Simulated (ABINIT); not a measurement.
Wanted: the native input for an ABINIT 10.8.3 (patched build) run.

```
Task                : band structure
Functional          : TB-mBJ
Potentials or basis : JTH PAW LDA v2.0
Cutoff              : 626 eV
k mesh              : 8 × 8 × 8
Occupations         : fermi-dirac, width 0.05 eV
Spin                : no spin polarisation
Fine-grid cutoff    : 1224.51 eV
```

Crystal: MgSe.

```
Se Mg
1.0
     0.00000    2.96893    2.96893
     2.96893    0.00000    2.96893
     2.96893    2.96893    0.00000
Se Mg
1 1
Direct
  0.75000 0.75000 0.75000
  0.00000 0.00000 0.00000
```

The cell comes from a database or a generator and needn't be the stable form of this composition.

These files were run (other wordings do the same):

run.abi

```
ndtset 2

pp_dirpath "./"
pseudos "Se.LDA_PW-JTH.xml, Mg.LDA_PW-JTH.xml"

acell 4.1986978108 4.1986978108 4.1986978108 Angstrom
rprim
     0.0000000000     0.7071067812     0.7071067812
     0.7071067812     0.0000000000     0.7071067812
     0.7071067812     0.7071067812     0.0000000000
ntypat 2
znucl 34 12
natom 2
typat 1 2
xred
     0.7500000000     0.7500000000     0.7500000000
     0.0000000000     0.0000000000     0.0000000000

ecut 23.0
pawecutdg 45.0

ixc -208012
usekden 1
pawxcdev 0

occopt 3
tsmear 0.05 eV

nstep 100
diemix 0.3
optforces 0
optstress 0

iomode 3
prtwf 0
prteig 0
prtebands 0
enunit 1
prtden1 1
prtkden1 1
prtvha1 1
prtvclmb1 1
prtpot1 1

kptopt1 1
ngkpt1 8 8 8
nshiftk1 1
shiftk1 0.0 0.0 0.0
nband1 12
tolvrs1 1.0e-7

iscf2 -2
getden2 1
getkden2 1
nband2 18
nbdbuf2 4
tolwfr2 1.0e-11
kptopt2 -9
ndivsm2 6
prteig2 1
kptbounds2
     0.0000000000     0.0000000000     0.0000000000
     0.5000000000     0.0000000000     0.5000000000
     0.5000000000     0.2500000000     0.7500000000
     0.3750000000     0.3750000000     0.7500000000
     0.0000000000     0.0000000000     0.0000000000
     0.5000000000     0.5000000000     0.5000000000
     0.6250000000     0.2500000000     0.6250000000
     0.5000000000     0.2500000000     0.7500000000
     0.5000000000     0.5000000000     0.5000000000
     0.3750000000     0.3750000000     0.7500000000
```

Potentials or basis: JTH PAW LDA v2.0.

The run is started by

```sh
$ abinit run.abi > log 2>&1
```

It gave:

```json
{
  "Band gap on the k mesh": "4.19 eV, direct",
  "Band gap along the path": "4.19 eV, direct",
  "Valence electrons inside the program's atomic spheres": "Se 4.15; Mg 8.18"
}
```

Caveat: the constant c of TB-mBJ comes from the pseudo density here, which moves gaps by up to 0.3 eV between sets of potentials.

Wall time 8.1 min on 1 thread of Arm Neoverse V1 (shared host), peak memory 0.19 GiB.
